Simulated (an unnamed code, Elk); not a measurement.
## Core levels of La

```yaml
crystal:
  lattice:
    - [-2.12383, 2.12383, 2.12383]
    - [2.12383, -2.12383, 2.12383]
    - [2.12383, 2.12383, -2.12383]
  atoms:
    - { symbol: La, position: [0.00000, 0.00000, 0.00000] }
```

Structure from Materials Project entry mp-10023 (possibly hypothetical), not relaxed further.

These are results of DFT, PBE, all-electron APW+lo, Dirac cores, scalar-relativistic bands in Elk 11.2.3 with local patches, not measurements.

Settings: a Γ-centred 10×10×10 k mesh, Fermi–Dirac smearing of 0.0272 eV, R·Kmax = 8 on the mean sphere radius, lmax = 10, no spin polarisation; local orbitals for empty d or f shells were added to the species files; the unnamed code's LAPW agrees with Elk's plain run of this crystal in finding no gap (where the two part, Elk's levels and gaps are left out).

Levels are Kohn–Sham eigenvalues in eV below the Fermi level. Cores are solved by the Dirac equation on point nuclei, without Breit or QED terms; the bands are scalar-relativistic. These are initial-state values: measured binding energies are usually larger (except deep s levels of the heaviest atoms), while splittings and shifts carry over better.

La (sphere radius 2.80 bohr, 54.61 e inside): 1s 38713.7, 2s 6154.9, 2p1/2 5804.1, 2p3/2 5391.0, 3s 1311.37, 3p1/2 1163.53, 3p3/2 1083.00, 3d3/2 824.19, 3d5/2 806.96, 4s 259.69, 4p1/2 205.30, 4p3/2 188.18, 4d3/2 99.06, 4d5/2 96.09

Task: What are the spin–orbit splittings of the core shells of La?

Result: 2p 413.1 eV, 3p 80.5 eV, 3d 17.2 eV, 4p 17.1 eV, 4d 3.0 eV.

Wall-clock times: unnamed code, 4.5 s on one thread of Intel Xeon Platinum 8488C (Sapphire Rapids). Time covers all that its run computed. The hosts were shared with other jobs. The unnamed code was a development build.
